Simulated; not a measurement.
# TaNi₃: a line through an energy map

Aim: follow the energy of TaNi3 (I4/mmm, No. 139; 4 atoms in the cell) along one coordinate, volume per atom, with the other held at total spin moment of the cell, held fixed = 1.5 μB.

Computed with an electronic-structure code (DFT PBE, scalar-relativistic, plane waves, PAW, unless a step's input says otherwise).

8 further runs of the same task are left out: 1 that didn't finish, 7 set aside as unsound or not needed.

## (1) The structure to begin with

The structure is tetragonal, space group I4/mmm (No. 139). Conventional cell: a = 3.637 Å, b = 3.637 Å, c = 7.493 Å, α = 90.00°, β = 90.00°, γ = 90.00°. Ta (site symmetry 4/mmm) is surrounded by 12 Ni at 2.57 to 2.61 Å. Ni (site symmetry -4m2) is surrounded by 8 Ni at 2.57 to 2.61 Å and 4 Ta at 2.61 Å. Ni (site symmetry 4/mmm) has 4 Ta at 2.57 Å and 8 Ni at 2.61 Å as nearest neighbours.

Structure file:

```cif
data_structure
_symmetry_space_group_name_H-M 'P 1'
_symmetry_Int_Tables_number 1
_cell_length_a 4.5442
_cell_length_b 4.5442
_cell_length_c 4.5442
_cell_angle_alpha 132.823
_cell_angle_beta 132.823
_cell_angle_gamma 68.932
_cell_volume 49.56
loop_
_atom_site_label
_atom_site_type_symbol
_atom_site_fract_x
_atom_site_fract_y
_atom_site_fract_z
_atom_site_occupancy
Ta1 Ta 0.00000 0.00000 0.00000 1
Ni1 Ni 0.75000 0.25000 0.50000 1
Ni2 Ni 0.25000 0.75000 0.50000 1
Ni3 Ni 0.50000 0.50000 0.00000 1
```

It is the result of an earlier relaxation at this level (volume 12.39 Å³/atom; gap on the mesh: none (metal)).

## (2) The scan

The energy is mapped over volume and a fixed ferromagnetic moment.

The axes are (1) volume per atom: 5 values from 10.16 to 14.62 Å³; (2) total spin moment of the cell, held fixed: 7 values from 0.0 to 3.0 μB.

Nothing else is relaxed (shape and fractional coordinates fixed). Points are written as (first, second).

## (3) Point (10.16 Å³, 1.5 μB)

Input file input.yaml:

```yaml
crystal:
  lattice:
    - [-1.7020566233, 1.7020566233, 3.5067350366]
    - [1.7020566233, -1.7020566233, 3.5067350366]
    - [1.7020566233, 1.7020566233, -3.5067350366]
  atoms:
    - { symbol: Ta, position: [0.0, 0.0, 0.0] }
    - { symbol: Ni, position: [0.75, 0.25, 0.5], spin: 0.5 }
    - { symbol: Ni, position: [0.25, 0.75, 0.5], spin: 0.5 }
    - { symbol: Ni, position: [0.5, 0.5, 0.0], spin: 0.5 }
basis:
  ecutwfc: 520.0
kpoints:
  mp_grid: { grid: [16, 16, 16] }
hamiltonian:
  xc: pbe
scf:
  occupations: { method: gaussian, width: 0.15 }
  lower_state_search: "off"
output:
  forces: true
  stress: true
  eigenvalues: true
  populations: true
magnetization:
  spin_polarized: true
  initial_magnetization: 1.5
  spin_locking: { lock_magnetization: hard }
```

On the command line:

```bash
> dft run input.yaml --threads 4 --pin off --max-ram 8192MiB --backend cpu --events-out ev --progress --plain --runs-dir out
```

Standard output (excerpt; [...] marks lines left out):

```text
Warning: output.stress: scf.convergence.dr2_threshold = 1e-7 eV (the SCF's general default) is looser than the 4e-10 eV advised for a printed stress (1e-10 eV for each atom of the cell: 4). What an SCF threshold leaves in a stress goes as its square root, and in the free energy as the [...]
Warning: RAYON_NUM_THREADS=4 ignored (pool sized by the plan → 4); use --threads N
[...]
Pseudopotentials: kind: paw
Pseudopotential: Ta, paw, valence charge 13, recommended cutoff 420 eV (normal), Ta.paw
Pseudopotential: Ni, paw, valence charge 18, recommended cutoff 420 eV (normal), Ni.paw
Functional definition: PBE
[...]
Crystal: 4 atoms, lattice volume = 40.636 Å³
Basis set: ecut = 520 eV, 1073 PW (Γ), exchange–correlation on 64×64×64 points (8 copies of the dense FFT grid, shifted against one another)
Bands: 42, of which v1, the nominal top of the filled ones, is band 34 counted from 1 (33 counted from 0)
Symmetry: 16 space group operations
Space group: I4/mmm (ITA 139), of the structure as read, at distance tolerance 3.4e-5 Å
Magnetic group: BNS 139.531 (UNI 1191), of the structure as read, at distance tolerance 3.4e-5 Å
k-points: 349 of 4096
[...]
Starting moments: Σ|m| = 1.5 μB on 3 of 4 sites
[...]
SCF iter   1: F=—  HF=-27451.227303 eV  |F-HF|=—  |Δ(HF+E_count)|=         —  Δρ=4.92e-2 (↑2.72e-2 ↓4.92e-2)  dr2=2.86e0  dr2_m=8.33e-2  M=1.500 μB ∫|m|=1.500 μB  β_m=0.30  ethr=3.10e-3  ⟨swp⟩=5.3  Hψ=95753  notcnv=0
[...]
spin=Collinear: Kerker preconditioning applied to the charge; magnetization (m = ρ↑ − ρ↓) channel mixes plain (no charge-response kernel on spin).
[...]
SCF iter  11: F=-27450.691515 eV  HF=-27450.691515 eV  |F-HF|=1.73e-9  |Δ(HF+E_count)|=   3.67e-8  Δρ=3.04e-6 (↑1.04e-6 ↓3.04e-6)  dr2=2.15e-9  dr2_m=1.09e-9  M=1.500 μB ∫|m|=1.501 μB  ethr=1.49e-10  ⟨swp⟩=9.9  Hψ=143017  notcnv=0
[...]
SCF converged after 11 iterations
Stability checked in part: among states of this total moment the steps that led to this state did not find it unstable. No probe was made; neither looks for a lower state of another moment (fixed_total_moment; see scf.lower_state_search)
Magnetization: 1.5000 μB (34.2500 up, 32.7500 down)
Absolute magnetization: 1.5014 μB (∫|ρ↑−ρ↓|, with the PAW one-centre terms)
Spin contamination: 0.0021 ħ² per cell (⟨S²⟩ above its minimum at these occupations)
Per-site moments (μB) at R_I (Å): [(0.21225442129664612, 0.9929170187465984), (0.33072250922637686, 0.9929170187465984), (0.33072250922637675, 0.9929170187465984), (0.3919400340871061, 0.9929170187465984)]
Free energy (F): -27450.691515 eV
[...]
E sigma→0 (E₀):  -27450.672364 eV
Entropy (-TS):   -0.038302 eV (-9.576 meV/atom)
Fermi energy:    24.241888 (↑ 24.928980, ↓ 23.554797) eV
[...]
--- Forces (eV/Å), atoms counted from 1 ---
  atom   1  Ta     0.00000000     0.00000000    -0.00000000
  atom   2  Ni     0.00000000     0.00000000     0.00000000
  atom   3  Ni     0.00000000     0.00000000     0.00000000
  atom   4  Ni     0.00000000    -0.00000000    -0.00000000
[...]
--- Stress (GPa, compression-positive) ---
       72.902791      -0.000000       0.000000
       -0.000000      72.902791       0.000000
        0.000000       0.000000      68.924670
  P = ⅓ Tr σ = 71.5768 GPa (715.768 kbar)
--- Band table (eV; the first three rows and the last of 698) ---
[...]
--- Löwdin populations: 4 sites ---
  site symbol       q [e]    m [muB]
     0     Ta     13.2158     0.4720
     1     Ni     17.6846     0.3074
     2     Ni     17.6846     0.3074
     3     Ni     17.7069     0.3428
  spilling = 0.010569 (of n_electrons = 67.000000)
```

Run time: 38 s. Hardware: 4 threads of Arm Neoverse V1, shared host; peak memory 1.2 GiB.

## (4) Point (11.27 Å³, 1.5 μB)

Changes to input.yaml since step 3:

```diff
@@ -2,5 +2,5 @@
   lattice:
-    - [-1.7020566233, 1.7020566233, 3.5067350366]
-    - [1.7020566233, -1.7020566233, 3.5067350366]
-    - [1.7020566233, 1.7020566233, -3.5067350366]
+    - [-1.7621776713, 1.7621776713, 3.630602]
+    - [1.7621776713, -1.7621776713, 3.630602]
+    - [1.7621776713, 1.7621776713, -3.630602]
   atoms:
```

On the command line:

```bash
> dft run input.yaml --threads 4 --pin off --max-ram 8192MiB --backend cpu --events-out ev --progress --plain --runs-dir out
```

Standard output (excerpt; [...] marks lines left out):

```text
Warning: output.stress: scf.convergence.dr2_threshold = 1e-7 eV (the SCF's general default) is looser than the 4e-10 eV advised for a printed stress (1e-10 eV for each atom of the cell: 4). What an SCF threshold leaves in a stress goes as its square root, and in the free energy as the [...]
Warning: RAYON_NUM_THREADS=4 ignored (pool sized by the plan → 4); use --threads N
[...]
Pseudopotentials: kind: paw
Pseudopotential: Ta, paw, valence charge 13, recommended cutoff 420 eV (normal), Ta.paw
Pseudopotential: Ni, paw, valence charge 18, recommended cutoff 420 eV (normal), Ni.paw
Functional definition: PBE
[...]
Crystal: 4 atoms, lattice volume = 45.096 Å³
Basis set: ecut = 520 eV, 1217 PW (Γ), exchange–correlation on 72×72×72 points (8 copies of the dense FFT grid, shifted against one another)
Bands: 42, of which v1, the nominal top of the filled ones, is band 34 counted from 1 (33 counted from 0)
Symmetry: 16 space group operations
Space group: I4/mmm (ITA 139), of the structure as read, at distance tolerance 3.6e-5 Å
[...]
Per-site moments (μB) at R_I (Å): [(0.20366179286919972, 1.027989419351193), (0.3450173486349228, 1.027989419351193), (0.3450173486349225, 1.027989419351193), (0.39871025669415244, 1.027989419351193)]
Free energy (F): -27452.033559 eV
[...]
E sigma→0 (E₀):  -27452.010483 eV
Entropy (-TS):   -0.046154 eV (-11.538 meV/atom)
Fermi energy:    21.444792 (↑ 22.026742, ↓ 20.862842) eV
[...]
--- Forces (eV/Å), atoms counted from 1 ---
  atom   1  Ta    -0.00000000     0.00000000     0.00000000
  atom   2  Ni    -0.00000000     0.00000000     0.00000000
  atom   3  Ni    -0.00000000     0.00000000     0.00000000
  atom   4  Ni    -0.00000000    -0.00000000     0.00000000
[...]
--- Stress (GPa, compression-positive) ---
       29.505104      -0.000000       0.000000
       -0.000000      29.505104       0.000000
        0.000000       0.000000      26.432936
  P = ⅓ Tr σ = 28.4810 GPa (284.810 kbar)
--- Band table (eV; the first three rows and the last of 698) ---
[...]
--- Löwdin populations: 4 sites ---
  site symbol       q [e]    m [muB]
     0     Ta     13.1446     0.4354
     1     Ni     17.6965     0.3240
     2     Ni     17.6965     0.3240
     3     Ni     17.7155     0.3490
  spilling = 0.011149 (of n_electrons = 67.000000)
```

Run time: 44 s. Hardware: 4 threads of Arm Neoverse V1, shared host; peak memory 1.3 GiB.

## (5) The run at (12.39 Å³, 1.5 μB)

Changes to input.yaml since step 4:

```diff
@@ -2,5 +2,5 @@
   lattice:
-    - [-1.7621776713, 1.7621776713, 3.630602]
-    - [1.7621776713, -1.7621776713, 3.630602]
-    - [1.7621776713, 1.7621776713, -3.630602]
+    - [-1.8184478414, 1.8184478414, 3.7465350273]
+    - [1.8184478414, -1.8184478414, 3.7465350273]
+    - [1.8184478414, 1.8184478414, -3.7465350273]
   atoms:
```

On the command line:

```bash
> dft run input.yaml --threads 4 --pin off --max-ram 8192MiB --backend cpu --events-out ev --progress --plain --runs-dir out
```

Standard output (excerpt; [...] marks lines left out):

```text
Warning: output.stress: scf.convergence.dr2_threshold = 1e-7 eV (the SCF's general default) is looser than the 4e-10 eV advised for a printed stress (1e-10 eV for each atom of the cell: 4). What an SCF threshold leaves in a stress goes as its square root, and in the free energy as the [...]
Warning: RAYON_NUM_THREADS=4 ignored (pool sized by the plan → 4); use --threads N
[...]
Pseudopotentials: kind: paw
Pseudopotential: Ta, paw, valence charge 13, recommended cutoff 420 eV (normal), Ta.paw
Pseudopotential: Ni, paw, valence charge 18, recommended cutoff 420 eV (normal), Ni.paw
Functional definition: PBE
[...]
Crystal: 4 atoms, lattice volume = 49.555 Å³
Basis set: ecut = 520 eV, 1361 PW (Γ), exchange–correlation on 72×72×72 points (8 copies of the dense FFT grid, shifted against one another)
Bands: 42, of which v1, the nominal top of the filled ones, is band 34 counted from 1 (33 counted from 0)
Symmetry: 16 space group operations
Space group: I4/mmm (ITA 139), of the structure as read, at distance tolerance 3.7e-5 Å
[...]
Per-site moments (μB) at R_I (Å): [(0.19472102820046566, 1.0608153599075831), (0.3603352687369396, 1.060815359907583), (0.3603352687369396, 1.060815359907583), (0.4017111801673765, 1.0608153599075831)]
Free energy (F): -27452.433268 eV
[...]
E sigma→0 (E₀):  -27452.406645 eV
Entropy (-TS):   -0.053247 eV (-13.312 meV/atom)
Fermi energy:    19.145563 (↑ 19.638856, ↓ 18.652270) eV
[...]
--- Forces (eV/Å), atoms counted from 1 ---
  atom   1  Ta     0.00000000     0.00000000     0.00000000
  atom   2  Ni     0.00000000     0.00000000     0.00000000
  atom   3  Ni    -0.00000000     0.00000000     0.00000000
  atom   4  Ni     0.00000000     0.00000000     0.00000000
[...]
--- Stress (GPa, compression-positive) ---
        3.217518       0.000000      -0.000000
        0.000000       3.217518      -0.000000
       -0.000000      -0.000000       0.726453
  P = ⅓ Tr σ = 2.3872 GPa (23.872 kbar)
--- Band table (eV; the first three rows and the last of 698) ---
[...]
--- Löwdin populations: 4 sites ---
  site symbol       q [e]    m [muB]
     0     Ta     13.0828     0.4002
     1     Ni     17.7082     0.3419
     2     Ni     17.7082     0.3419
     3     Ni     17.7252     0.3526
  spilling = 0.011576 (of n_electrons = 67.000000)
```

Run time: 49 s. Hardware: 4 threads of Arm Neoverse V1, shared host; peak memory 1.4 GiB.

## (6) Point (13.50 Å³, 1.5 μB)

Changes to input.yaml since step 5:

```diff
@@ -2,5 +2,5 @@
   lattice:
-    - [-1.8184478414, 1.8184478414, 3.7465350273]
-    - [1.8184478414, -1.8184478414, 3.7465350273]
-    - [1.8184478414, 1.8184478414, -3.7465350273]
+    - [-1.8714482696, 1.8714482696, 3.8557314289]
+    - [1.8714482696, -1.8714482696, 3.8557314289]
+    - [1.8714482696, 1.8714482696, -3.8557314289]
   atoms:
```

On the command line:

```bash
> dft run input.yaml --threads 4 --pin off --max-ram 8192MiB --backend cpu --events-out ev --progress --plain --runs-dir out
```

Standard output (excerpt; [...] marks lines left out):

```text
Warning: output.stress: scf.convergence.dr2_threshold = 1e-7 eV (the SCF's general default) is looser than the 4e-10 eV advised for a printed stress (1e-10 eV for each atom of the cell: 4). What an SCF threshold leaves in a stress goes as its square root, and in the free energy as the [...]
Warning: RAYON_NUM_THREADS=4 ignored (pool sized by the plan → 4); use --threads N
[...]
Pseudopotentials: kind: paw
Pseudopotential: Ta, paw, valence charge 13, recommended cutoff 420 eV (normal), Ta.paw
Pseudopotential: Ni, paw, valence charge 18, recommended cutoff 420 eV (normal), Ni.paw
Functional definition: PBE
[...]
Crystal: 4 atoms, lattice volume = 54.016 Å³
Basis set: ecut = 520 eV, 1427 PW (Γ), exchange–correlation on 72×72×72 points (8 copies of the dense FFT grid, shifted against one another)
Bands: 42, of which v1, the nominal top of the filled ones, is band 34 counted from 1 (33 counted from 0)
Symmetry: 16 space group operations
Space group: I4/mmm (ITA 139), of the structure as read, at distance tolerance 3.8e-5 Å
[...]
Per-site moments (μB) at R_I (Å): [(0.18527526748080034, 1.091733853711042), (0.3761454580140744, 1.091733853711042), (0.3761454580140745, 1.091733853711042), (0.40271340984861215, 1.091733853711042)]
Free energy (F): -27452.260021 eV
[...]
E sigma→0 (E₀):  -27452.230492 eV
Entropy (-TS):   -0.059059 eV (-14.765 meV/atom)
Fermi energy:    17.221950 (↑ 17.640934, ↓ 16.802966) eV
[...]
--- Forces (eV/Å), atoms counted from 1 ---
  atom   1  Ta    -0.00000000    -0.00000000     0.00000000
  atom   2  Ni    -0.00000000     0.00000000     0.00000000
  atom   3  Ni     0.00000000     0.00000000     0.00000000
  atom   4  Ni    -0.00000000     0.00000000     0.00000000
[...]
--- Stress (GPa, compression-positive) ---
      -12.830947      -0.000000      -0.000000
       -0.000000     -12.830947      -0.000000
       -0.000000      -0.000000     -14.906945
  P = ⅓ Tr σ = -13.5229 GPa (-135.229 kbar)
--- Band table (eV; the first three rows and the last of 698) ---
[...]
--- Löwdin populations: 4 sites ---
  site symbol       q [e]    m [muB]
     0     Ta     13.0305     0.3663
     1     Ni     17.7191     0.3601
     2     Ni     17.7191     0.3601
     3     Ni     17.7348     0.3550
  spilling = 0.011888 (of n_electrons = 67.000000)
```

Wall time 85 s (4 threads of Arm Neoverse V1, shared host); peak memory 1.5 GiB.

## (7) The run at (14.62 Å³, 1.5 μB)

Changes to input.yaml since step 6:

```diff
@@ -2,5 +2,5 @@
   lattice:
-    - [-1.8714482696, 1.8714482696, 3.8557314289]
-    - [1.8714482696, -1.8714482696, 3.8557314289]
-    - [1.8714482696, 1.8714482696, -3.8557314289]
+    - [-1.9215996273, 1.9215996273, 3.959057911]
+    - [1.9215996273, -1.9215996273, 3.959057911]
+    - [1.9215996273, 1.9215996273, -3.959057911]
   atoms:
```

On the command line:

```bash
> dft run input.yaml --threads 4 --pin off --max-ram 8192MiB --backend cpu --events-out ev --progress --plain --runs-dir out
```

Standard output (excerpt; [...] marks lines left out):

```text
Warning: output.stress: scf.convergence.dr2_threshold = 1e-7 eV (the SCF's general default) is looser than the 4e-10 eV advised for a printed stress (1e-10 eV for each atom of the cell: 4). What an SCF threshold leaves in a stress goes as its square root, and in the free energy as the [...]
Warning: RAYON_NUM_THREADS=4 ignored (pool sized by the plan → 4); use --threads N
[...]
Pseudopotentials: kind: paw
Pseudopotential: Ta, paw, valence charge 13, recommended cutoff 420 eV (normal), Ta.paw
Pseudopotential: Ni, paw, valence charge 18, recommended cutoff 420 eV (normal), Ni.paw
Functional definition: PBE
[...]
Crystal: 4 atoms, lattice volume = 58.476 Å³
Basis set: ecut = 520 eV, 1575 PW (Γ), exchange–correlation on 72×72×72 points (8 copies of the dense FFT grid, shifted against one another)
Bands: 42, of which v1, the nominal top of the filled ones, is band 34 counted from 1 (33 counted from 0)
Symmetry: 16 space group operations
Space group: I4/mmm (ITA 139), of the structure as read, at distance tolerance 3.9e-5 Å
[...]
Per-site moments (μB) at R_I (Å): [(0.17566954428315865, 1.1209903049312322), (0.39162349535006385, 1.1209903049312322), (0.3916234953500639, 1.1209903049312322), (0.40310607126183373, 1.1209903049312322)]
Free energy (F): -27451.738274 eV
[...]
E sigma→0 (E₀):  -27451.706424 eV
Entropy (-TS):   -0.063700 eV (-15.925 meV/atom)
Fermi energy:    15.590057 (↑ 15.946797, ↓ 15.233318) eV
[...]
--- Forces (eV/Å), atoms counted from 1 ---
  atom   1  Ta     0.00000000     0.00000000    -0.00000000
  atom   2  Ni     0.00000000     0.00000000     0.00000000
  atom   3  Ni     0.00000000     0.00000000     0.00000000
  atom   4  Ni     0.00000000     0.00000000     0.00000000
[...]
--- Stress (GPa, compression-positive) ---
      -22.562225      -0.000000       0.000000
       -0.000000     -22.562225       0.000000
        0.000000       0.000000     -24.305405
  P = ⅓ Tr σ = -23.1433 GPa (-231.433 kbar)
--- Band table (eV; the first three rows and the last of 698) ---
[...]
--- Löwdin populations: 4 sites ---
  site symbol       q [e]    m [muB]
     0     Ta     12.9886     0.3346
     1     Ni     17.7288     0.3777
     2     Ni     17.7288     0.3777
     3     Ni     17.7426     0.3573
  spilling = 0.012109 (of n_electrons = 67.000000)
```

Run time: 54 s. Hardware: 4 threads of Arm Neoverse V1, shared host; peak memory 1.5 GiB.

## (8) The line in numbers

| volume per atom (Å³) | step | energy (meV/atom) | pressure (GPa) | absolute magnetic moment (μB per cell) |
| --- | --- | --- | --- | --- |
| 10.16 | 3 | 435 | 72 | 1.501 |
| 11.27 | 4 | 100 | 28 | 1.505 |
| 12.39 | 5 | 0 | 2 | 1.510 |
| 13.50 | 6 | 43 | −14 | 1.517 |
| 14.62 | 7 | 174 | −23 | 1.525 |

Energies count from the lowest point of the line.

**Reading.** The lowest point of the line is at 12.39 Å³. Three points round the minimum, joined by a parabola, put the minimum at 12.609 Å³, with a curvature of about 120 meV/atom per (Å³)². The well is lopsided: two grid steps out, the energy rises by 435 meV/atom towards smaller values and 174 meV/atom towards larger ones. The highest point computed, at 10.16 Å³, lies 435 meV/atom above the lowest. This is one cut through a surface in two coordinates; the map's lowest point lies off it. The runs treat Ta without spin-orbit coupling.
